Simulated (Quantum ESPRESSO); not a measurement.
Crystal: SiTe2.

```
Te Si
1.0
     3.80047    0.00000    0.00000
    -1.90024    3.29130    0.00000
     0.00000    0.00000    7.07909
Te Si
2 1
Cartesian
  1.9002 1.0971 1.6041
  0.0000 2.1942 5.4750
  0.0000 0.0000 0.0000
```

The cell comes from a database or a generator and needn't be the stable form of this composition.

Base run:

| Quantity | Value |
| --- | --- |
| Program | Quantum ESPRESSO 7.5 |
| Functional | LDA |
| Potentials or basis | GBRV 1.5 LDA |
| Cutoff | 612 eV |
| Density cutoff | 4898 eV |
| k mesh | 8 × 8 × 4 |
| Occupations | fermi-dirac, width 0.05 eV |
| Spin | no spin polarisation |

Its results: band gap on the k mesh none (metal or under the smearing width); pressure -2.4 GPa; largest force 0.040 eV/Å.

Question: The run is repeated on the same cell with these changes: functional from LDA to PBEsol; potentials or basis from GBRV 1.5 LDA to GBRV 1.5 PBEsol. What comes out?

Answer: Band gap on the k mesh none (metal or under the smearing width); pressure -1.4 GPa; largest force 0.109 eV/Å.

Caveats: this functional lacks dispersion, which binds the layers, so the pressure and a relaxed spacing across them are unreliable (some runs).

Not every run made on this cell is shown here.

Wall time of the runs with 3 atoms in the input: PBEsol band structure, 36 s; LDA band structure, 36 s. They ran on 2 MPI ranks of Arm Neoverse V2. Each time covers all that its run computed. The hosts were shared with other jobs.
